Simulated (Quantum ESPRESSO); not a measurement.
A calculation with Quantum ESPRESSO 7.5 of CoCN (native input, structure typed inline):

pw.in

```
&CONTROL
  calculation = 'scf'
  prefix = 'pwscf'
  outdir = './tmp'
  pseudo_dir = './pseudo'
  tprnfor = .true.
  tstress = .true.
  disk_io = 'low'
/
&SYSTEM
  ibrav = 0
  celldm(1) = 8
  nat = 3
  ntyp = 3
  ecutwfc = 56
  ecutrho = 448
  nbnd = 23
  occupations = 'smearing'
  smearing = 'fd'
  degauss = 0.00367493
  nspin = 2
  starting_magnetization(1) = 0.1176
  starting_magnetization(2) = 0
  starting_magnetization(3) = 0
/
&ELECTRONS
  conv_thr = 6d-10
  electron_maxstep = 120
  mixing_beta = 0.3
/
ATOMIC_SPECIES
Co    58.9332 co_pbesol_v1.2.uspp.F.UPF
N     14.0070 n_pbesol_v1.2.uspp.F.UPF
C     12.0110 c_pbesol_v1.2.uspp.F.UPF
CELL_PARAMETERS alat
  0.3311717230811   0.1912020834710   0.8520391954438
 -0.3311717230811   0.1912020834710   0.8520391954438
  0.0000000000000  -0.3824041669419   0.8520391954438
ATOMIC_POSITIONS crystal
Co     0.0025050000    0.0025050000    0.0025050000
N      0.5618340000    0.5618340000    0.5618340000
C      0.4448776700    0.4448776700    0.4448776700
K_POINTS automatic
11 11 11 0 0 0
```

pp_density.in

```
&INPUTPP
  prefix = 'pwscf'
  outdir = './tmp'
  filplot = 'density.dat'
  plot_num = 0
/
&PLOT
  nfile = 1
  filepp(1) = 'density.dat'
  iflag = 3
  output_format = 6
  fileout = 'density.cube'
/
```

Contents of pp_potential.in:

```
&INPUTPP
  prefix = 'pwscf'
  outdir = './tmp'
  filplot = 'potential.dat'
  plot_num = 11
/
&PLOT
  nfile = 1
  filepp(1) = 'potential.dat'
  iflag = 3
  output_format = 6
  fileout = 'potential.cube'
/
```

The input pp_spin.in:

```
&INPUTPP
  prefix = 'pwscf'
  outdir = './tmp'
  filplot = 'spin.dat'
  plot_num = 6
/
&PLOT
  nfile = 1
  filepp(1) = 'spin.dat'
  iflag = 3
  output_format = 6
  fileout = 'spin.cube'
/
```

Potentials or basis: GBRV 1.5 PBEsol.

Launch:

```sh
$ OMP_NUM_THREADS=1 mpirun -n 2 pw.x -nk 2 -in pw.in > pw.out
$ OMP_NUM_THREADS=1 mpirun -n 1 pp.x -in pp_density.in > pp_density.out
$ OMP_NUM_THREADS=1 mpirun -n 1 pp.x -in pp_potential.in > pp_potential.out
$ OMP_NUM_THREADS=1 mpirun -n 1 pp.x -in pp_spin.in > pp_spin.out
```

The cell comes from a database or a generator and needn't be the stable form of this composition.

Problem. Write the same calculation in another form: ASE script, structure from a P1 CIF.

Solution. As run:

The input run.py:

```python
import numpy as np
from ase.calculators.espresso import Espresso, EspressoProfile
from ase.io import read

atoms = read('CoCN.cif')
atoms.set_initial_magnetic_moments([2.0, 0.0, 0.0])

input_data = {
    'control': {'calculation': 'scf', 'prefix': 'pwscf', 'outdir': './tmp', 'tprnfor': True, 'tstress': True, 'disk_io': 'nowf'},
    'system': {'ecutwfc': 56.0, 'ecutrho': 448.0, 'nbnd': 23, 'occupations': 'smearing', 'smearing': 'fd', 'degauss': 0.00367493, 'nspin': 2},
    'electrons': {'conv_thr': 6e-10, 'electron_maxstep': 120, 'mixing_beta': 0.3},
}
pseudopotentials = {'C': 'c_pbesol_v1.2.uspp.F.UPF', 'Co': 'co_pbesol_v1.2.uspp.F.UPF', 'N': 'n_pbesol_v1.2.uspp.F.UPF'}
profile = EspressoProfile(command='mpirun -n 2 pw.x -nk 2', pseudo_dir='pseudo')
dft = Espresso(profile=profile, input_data=input_data, pseudopotentials=pseudopotentials, kpts=(11, 11, 11), koffset=(0, 0, 0))
atoms.calc = dft

print(f'energy {atoms.get_potential_energy():.8f} eV')
print('forces (eV/A)')
print(np.round(atoms.get_forces(), 6))
print('stress (eV/A^3, Voigt)')
print(np.round(atoms.get_stress(), 8))
print(f'Fermi level {dft.get_fermi_level():.4f} eV')
```

Contents of CoCN.cif:

```cif
data_CoCN
_cell_length_a 3.95366703
_cell_length_b 3.95366703
_cell_length_c 3.95366703
_cell_angle_alpha 41.53841745
_cell_angle_beta 41.53841745
_cell_angle_gamma 41.53841745
_space_group_name_H-M_alt 'P1'
_space_group_name_Hall 'P 1'
_space_group_IT_number 1
loop_
_space_group_symop_operation_xyz
'x,y,z'
loop_
_atom_site_label
_atom_site_type_symbol
_atom_site_symmetry_multiplicity
_atom_site_Wyckoff_symbol
_atom_site_fract_x
_atom_site_fract_y
_atom_site_fract_z
_atom_site_occupancy
Co1 Co 1 a 0.0025050000 0.0025050000 0.0025050000 1
N1 N 1 a 0.5618340000 0.5618340000 0.5618340000 1
C1 C 1 a 0.4448776700 0.4448776700 0.4448776700 1
```

Potentials or basis: GBRV 1.5 PBEsol.

Launch:

```console
$ OMP_NUM_THREADS=1 python run.py
```

Both were run:

|  | native input, structure typed inline | ASE script, structure from a P1 CIF |
| --- | --- | --- |
| Pressure | -9.9 GPa | -9.9 GPa |
| Largest force | 0.496 eV/Å | 0.496 eV/Å |
| Band gap on the k mesh | none (metal or under the smearing width) | none (metal or under the smearing width) |
| Net moment | 0.00 μB per cell | 0.00 μB per cell |
| Absolute moment | 0.00 μB per cell | 0.00 μB per cell |
| Valence electrons inside the program's atomic spheres | Co 14.41; N 2.13; C 1.21 | Co 14.41; N 2.13; C 1.21 |

Keys that steer only the numerical path or the files written may differ.

Caveat: the starting moments collapsed, and a magnetic state may lie lower.

Of two timed runs behind this (PBEsol single point; inputs of 3 atoms), the shorter needed 2.6 min of wall time and the longer 11 min, on 2 MPI ranks of Arm Neoverse V2. The hosts were shared, so the times are rough.
